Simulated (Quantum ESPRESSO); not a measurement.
Here is a Quantum ESPRESSO 7.5 calculation.

Contents of pw.in:

```
&CONTROL
  calculation = 'scf'
  prefix = 'pwscf'
  outdir = './tmp'
  pseudo_dir = './pseudo'
  tprnfor = .true.
  tstress = .true.
  disk_io = 'nowf'
/
&SYSTEM
  ibrav = 0
  nat = 2
  ntyp = 2
  ecutwfc = 70
  nbnd = 16
  occupations = 'smearing'
  smearing = 'fd'
  degauss = 0.00367493
/
&ELECTRONS
  conv_thr = 4d-10
  electron_maxstep = 120
  mixing_beta = 0.5
/
ATOMIC_SPECIES
Ru   101.0700 Ru_ONCV_PBE-1.2.upf
Si    28.0850 Si_ONCV_PBE-1.2.upf
CELL_PARAMETERS angstrom
   2.9161240700    0.0000000000    0.0000000000
   0.0000000000    2.9161240700    0.0000000000
   0.0000000000    0.0000000000    2.9161240700
ATOMIC_POSITIONS crystal
Ru     0.0000000000    0.0000000000    0.0000000000
Si     0.5000000000    0.5000000000    0.5000000000
K_POINTS automatic
6 6 6 0 0 0
```

Potentials or basis: SG15 PBE 1.2.

Run with:

```console
$ OMP_NUM_THREADS=1 mpirun -n 2 pw.x -nk 2 -in pw.in > pw.out
```

Q: Predict the pressure.

A: 6.1 GPa.

Q: Predict the band gap on the k mesh.

A: None (metal or under the smearing width).

Caveat: the k mesh is coarse.

The PBE single point behind this (2 atoms in its input) took 4.2 s of wall time on 2 MPI ranks of Arm Neoverse V1. The host was shared with other jobs.
